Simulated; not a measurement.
# K4Br2O: reading a single point

```
CELL_PARAMETERS angstrom
0.00000 5.21784 0.00000
5.21784 0.00000 0.00000
2.60892 2.60892 -8.38049
ATOMIC_POSITIONS crystal
K 0.50000 0.00000 0.00000
K 0.00000 0.50000 0.00000
K 0.15530 0.15530 0.68940
K 0.84470 0.84470 0.31060
O 0.00000 0.00000 0.00000
Br 0.35390 0.35390 0.29220
Br 0.64610 0.64610 0.70780
```

Level: PBE, no spin polarisation; 420 eV; 5×5×5 Γ-centred mesh; fermi-dirac occupations (width 0.1 eV); the program, fixed geometry.

Formation energy: -1.46 eV an atom against the elements' usual phases (free molecules for gases, crystals otherwise, with no correction for O₂ or N₂), so it is bound against them; other compounds may still compete. Relaxing would lower it.
Forces: The largest is on K3 (and as large on other atoms): 0.06 eV/Å, components (0.00, 0.00, -0.06). It makes 0° with the line to a nearest neighbour, O5 at 2.60 Å, pointing towards it.
Charges: Bader charges in e: K +0.78 to +0.81, Br -0.85, O -1.47. In the mean K gives up most and O takes most.
Electronic structure: The gap is 0.97 eV, direct at the points sampled.
Stress: The pressure is 0.0 GPa (compression positive), so with the atoms held at these fractions the cell is close to zero pressure.

Origin: a database entry at a rescaled volume.

Timing: the run behind this (7 atoms in its input) took 45 s on one thread (processor not recorded). The program was a development build.
